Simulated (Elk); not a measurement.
**TiRh: near-edge spectrum at the Ti L2,3 edge**

```
Ti Rh
1.0
     2.94061    0.00000    0.00000
     0.00000    2.94061    0.00000
     0.00000    0.00000    3.41097
Ti Rh
1 1
Cartesian
  1.4703 1.4703 1.7055
  0.0000 0.0000 0.0000
```

Atom numbers follow the list: Ti1, Rh2.

The cell is the one relaxed in the Materials Project (mp-2583), not relaxed further here; entries there can be hypothetical.

Spin polarisation is left out, and whether a magnetic state lies lower isn't shown here.

The calculation used DFT, PBE, all-electron APW+lo, Dirac cores, scalar-relativistic bands with second-variational spin-orbit coupling in Elk 11.2.3 with local patches.

Sampling and basis: a Γ-centred 11×11×10 k mesh, Fermi–Dirac smearing of 0.272 eV, R·Kmax = 8 on the mean sphere radius, lmax = 10, no spin polarisation; no run of a second program bears this one out, and levels, gaps and moments can depend on Elk's basis and start; second-variational spin–orbit splittings of p shells run somewhat low.

The Ti 2p shell is put among the bands by a local orbital, and Im ε is summed over dipole transitions between independent particles: no core hole and no many-body shifts, Lorentzian width 0.27 eV, then smoothed by a Gaussian of σ = 0.45 eV. The mean is that of the xx, yy and zz components. Energies count from the threshold (the core level to the lowest empty state), 437 eV on the Kohn–Sham scale; measured edges lie higher. Transitions from the deeper spin–orbit partner start 5.7 eV higher, and overlap the range shown. Heights depend on the basis, and the smearing of the occupations adds weight just under the threshold. Peak positions grow less certain, by 1 to 2 eV, past some 12 eV over an onset, and fine ripples come from the finite k mesh.

**Question.** Where do the distinct peaks (prominence of 5 units or more within the range shown) of the orientation-averaged spectrum lie (height, with the largest as 100)?

**Answer.** 2.1 eV (100), 8.1 eV (58).

**Question.** Tabulate the spectrum, scaled to 100 at the maximum of the mean.

**Answer.** 
```json
{"E − threshold (eV)": "-1.4", "mean": "5", "E ∥ x": "5", "E ∥ y": "5", "E ∥ z": "5"}
{"E − threshold (eV)": "-0.6", "mean": "17", "E ∥ x": "17", "E ∥ y": "17", "E ∥ z": "16"}
{"E − threshold (eV)": "0.3", "mean": "51", "E ∥ x": "53", "E ∥ y": "53", "E ∥ z": "49"}
{"E − threshold (eV)": "1.1", "mean": "87", "E ∥ x": "86", "E ∥ y": "86", "E ∥ z": "90"}
{"E − threshold (eV)": "1.9", "mean": "100", "E ∥ x": "96", "E ∥ y": "96", "E ∥ z": "107"}
{"E − threshold (eV)": "2.7", "mean": "87", "E ∥ x": "87", "E ∥ y": "87", "E ∥ z": "87"}
{"E − threshold (eV)": "3.6", "mean": "44", "E ∥ x": "46", "E ∥ y": "46", "E ∥ z": "42"}
{"E − threshold (eV)": "4.4", "mean": "30", "E ∥ x": "31", "E ∥ y": "31", "E ∥ z": "29"}
{"E − threshold (eV)": "5.2", "mean": "28", "E ∥ x": "29", "E ∥ y": "29", "E ∥ z": "27"}
{"E − threshold (eV)": "6.0", "mean": "40", "E ∥ x": "41", "E ∥ y": "41", "E ∥ z": "38"}
{"E − threshold (eV)": "6.9", "mean": "53", "E ∥ x": "52", "E ∥ y": "52", "E ∥ z": "55"}
{"E − threshold (eV)": "7.7", "mean": "57", "E ∥ x": "55", "E ∥ y": "55", "E ∥ z": "61"}
{"E − threshold (eV)": "8.5", "mean": "54", "E ∥ x": "53", "E ∥ y": "53", "E ∥ z": "56"}
{"E − threshold (eV)": "9.3", "mean": "35", "E ∥ x": "36", "E ∥ y": "36", "E ∥ z": "35"}
{"E − threshold (eV)": "10.2", "mean": "28", "E ∥ x": "29", "E ∥ y": "29", "E ∥ z": "25"}
{"E − threshold (eV)": "11.0", "mean": "24", "E ∥ x": "24", "E ∥ y": "24", "E ∥ z": "22"}
{"E − threshold (eV)": "11.8", "mean": "20", "E ∥ x": "20", "E ∥ y": "20", "E ∥ z": "19"}
{"E − threshold (eV)": "12.6", "mean": "18", "E ∥ x": "18", "E ∥ y": "18", "E ∥ z": "17"}
{"E − threshold (eV)": "13.5", "mean": "17", "E ∥ x": "17", "E ∥ y": "17", "E ∥ z": "17"}
{"E − threshold (eV)": "14.3", "mean": "20", "E ∥ x": "20", "E ∥ y": "20", "E ∥ z": "22"}
{"E − threshold (eV)": "15.1", "mean": "22", "E ∥ x": "21", "E ∥ y": "21", "E ∥ z": "23"}
{"E − threshold (eV)": "15.9", "mean": "20", "E ∥ x": "20", "E ∥ y": "20", "E ∥ z": "20"}
{"E − threshold (eV)": "16.8", "mean": "19", "E ∥ x": "19", "E ∥ y": "19", "E ∥ z": "19"}
{"E − threshold (eV)": "17.6", "mean": "18", "E ∥ x": "18", "E ∥ y": "18", "E ∥ z": "17"}
```

The Elk run behind this (2 atoms in its input) took 8.6 min of wall time on one thread (processor not recorded). Launch command: `OMP_NUM_THREADS=1 elk`.
